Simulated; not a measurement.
## OsSi (P2_13): the band gap by level of theory

All numbers come from an electronic-structure code. (Simulation; no magnetic order is allowed.)

The cell is OsSi (P2_13) from a database of computed structures; cell and atoms were relaxed with r2SCAN. Space group P2_13 (No. 198), cubic; conventional cell a = 4.758 Å, 13.46 Å³ an atom. Si is surrounded by 7 Os at 2.37–2.77 Å; Os is surrounded by 7 Si at 2.37–2.77 Å.

```cif
data_structure
_symmetry_space_group_name_H-M 'P2_13'
_symmetry_Int_Tables_number 198
_cell_length_a 4.7578
_cell_length_b 4.7578
_cell_length_c 4.7578
_cell_angle_alpha 90.000
_cell_angle_beta 90.000
_cell_angle_gamma 90.000
_cell_volume 107.70
loop_
_atom_site_label
_atom_site_type_symbol
_atom_site_symmetry_multiplicity
_atom_site_Wyckoff_symbol
_atom_site_fract_x
_atom_site_fract_y
_atom_site_fract_z
_atom_site_occupancy
Si1 Si 4 a 0.16445 0.33555 0.66445 1
Os1 Os 4 a 0.87640 0.62360 0.37640 1
```

Relaxed lattice by functional, symmetry kept:

| functional | k mesh | a (Å) | volume (Å³/atom) |
| --- | --- | --- | --- |
| PBE | 6×6×6 | 4.789 | 13.73 |
| r2SCAN | 6×6×6 | 4.758 | 13.46 |
| PBEsol | 6×6×6 | 4.743 | 13.33 |
| LDA | 6×6×6 | 4.721 | 13.15 |

On this one geometry the levels give:
```tsv
level	k mesh	gap (eV)	kind	edges	least direct gap (eV)
LDA	6×6×6	0.47	indirect	Γ–X (0.55) → (0, -0.083, 0.385)	0.54
PBE+SOC	6×6×6	0.23	indirect	Γ–X (0.55) → (0, -0.083, 0.385)	0.28
r2SCAN	6×6×6	0.62	indirect	Γ–X (0.55) → (0, -0.083, 0.385)	0.67
HSE06	4×4×4	1.15	indirect	Γ–X (0.55) → (0, -0.083, 0.385)	1.20
DDH-PBE0	4×4×4	0.71	indirect	Γ–X (0.55) → (0, -0.083, 0.385)	0.76
PBE0	4×4×4	1.83	indirect	Γ–X (0.55) → (0, -0.083, 0.385)	1.88
r2SCAN0	4×4×4	1.92	indirect	Γ–X (0.55) → (0, -0.083, 0.385)	1.97
```
PBE+SOC: smearing of 0.02 eV; the others have fixed occupations.
Wave cutoffs: 420 eV, 500 eV (r2SCAN, r2SCAN0).
Points off the special ones are mesh points or PBE's searched band edges, reused at the other levels. PBE's own run along the path (0.52 eV) came before the search for the edges and missed one, so it isn't listed.

With HSE06 the valence top lies at Γ–X (0.55 of the way from Γ) and the conduction bottom at k = (0, -0.083, 0.385), 1.15 eV higher; the smallest vertical gap, at Γ–X (0.67 of the way from Γ), is 1.20 eV.

Among these functionals the gap stays indirect.

r2SCAN (ground state on 4×4×4): The clamped-ion dielectric constant comes out as 21.04 in all directions. Born charges, averaged over directions: Si +4.25, Os -4.25 e. PBE (ground state on 4×4×4): The clamped-ion dielectric constant comes out as 24.03 in all directions. Born charges, averaged over directions: Si +4.26, Os -4.26 e.

Only the levels marked +SOC include spin-orbit coupling.

Coordinates of k points refer to the reciprocal vectors of the primitive cell of the runs.

The meshes of the hybrids are coarse, so their gaps aren't converged to the digits shown.

Time and hardware: 14 timed runs behind this (inputs of 8 atoms) took 5.5 to 85 s of wall time each (median 27 s), on 2 threads of AMD EPYC 7R13 (Zen 3), plus one NVIDIA H100 GPU for 5 of the runs. Among them: LDA single point, 5.5 s on 2 threads; r2SCAN single point, 11 s on 2 threads; PBE relaxation, 18 s on 2 threads; PBEsol relaxation, 19 s on 2 threads; r2SCAN0 single point, 41 s on one NVIDIA H100 GPU, with 2 threads; HSE06 single point, 85 s on one NVIDIA H100 GPU, with 2 threads. The times give a sense of scale, and aren't a controlled comparison. The hosts were shared with other jobs. The program was a development build.
